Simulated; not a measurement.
Theory: DFT PBE, scalar-relativistic, plane waves, PAW. All cells share a 420 eV cutoff and Γ-centred k meshes spaced at most 0.3 Å⁻¹ (0.19 for metals, 2π included).

Temperature and zero-point effects are left out. Only the structures computed here compete, so a lower one can exist. For metals, differences of a few meV/atom aren't resolved. No run is spin-polarised.

3 distinct structures were compared, and only named types are asked about.

**Question.** Which is lower for Nb₃As, the Cu3Au (L1_2) or the A15 structure, and by how much?

**Answer.** The A15 structure, by 129 meV/atom. It takes 17.0 Å³/atom against 17.1.

Cost: 5 of the runs behind this (PBE cell relaxation) needed 3.1 s to 11 min of wall time each (median 40 s), on 1 to 4 threads of Arm Neoverse V2 or Intel Xeon Platinum 8375C (Ice Lake), where recorded. Some shared hosts; development build.
